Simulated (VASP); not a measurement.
Crystal: YbMn2Sb2.

```
Yb Sb Mn
1.0
     4.52200    0.00000    0.00000
    -2.26100    3.91617    0.00000
     0.00000    0.00000    7.43900
Yb Sb Mn
1 2 2
Direct
  0.00000 0.00000 0.00000
  0.66667 0.33333 0.74000
  0.33333 0.66667 0.26000
  0.66667 0.33333 0.38000
  0.33333 0.66667 0.62000
```

Base run:

- Program: VASP 6.6.1
- Functional: PBEsol
- Potentials or basis: VASP PAW PBE potentials, release 64 (Yb, Sb, Mn_pv)
- Cutoff: 520 eV
- k mesh: 5 × 5 × 3
- Occupations: fermi-dirac, width 0.05 eV
- Spin: no spin polarisation

Its results: band gap on the k mesh none (metal or under the smearing width); pressure -14.3 GPa; largest force 1.327 eV/Å.

After a change of settings the same cell gave: band gap on the k mesh none (metal or under the smearing width); pressure -4.5 GPa; net moment 8.30 μB per cell; site moments Yb +0.01; Sb -0.04; Mn +3.83 μB; largest force 0.360 eV/Å. Which change was it?
A. spin from no spin polarisation to collinear spin, random start
B. spin from no spin polarisation to collinear spin, ferromagnetic start
C. spin from no spin polarisation to collinear spin, antiferromagnetic start
D. spin from no spin polarisation to collinear spin, ferrimagnetic start

B.

Caveats: the PAW data sets were made with another functional, which shifts forces and pressure a little; without U or exact exchange the f levels are misplaced, which can shift volumes; spin-orbit coupling is left out, which moves the levels of the heavy elements (some runs).

Cost: 5 timed runs behind this (PBEsol single point; inputs of 5 atoms) needed 4.3 to 14 min of wall time each (median 11 min), on one MPI rank of AMD EPYC 7R43 (Zen 3). Launch command: `mpirun -np 1 vasp_std > vasp.out`. The hosts were shared with other jobs, which can slow a run.
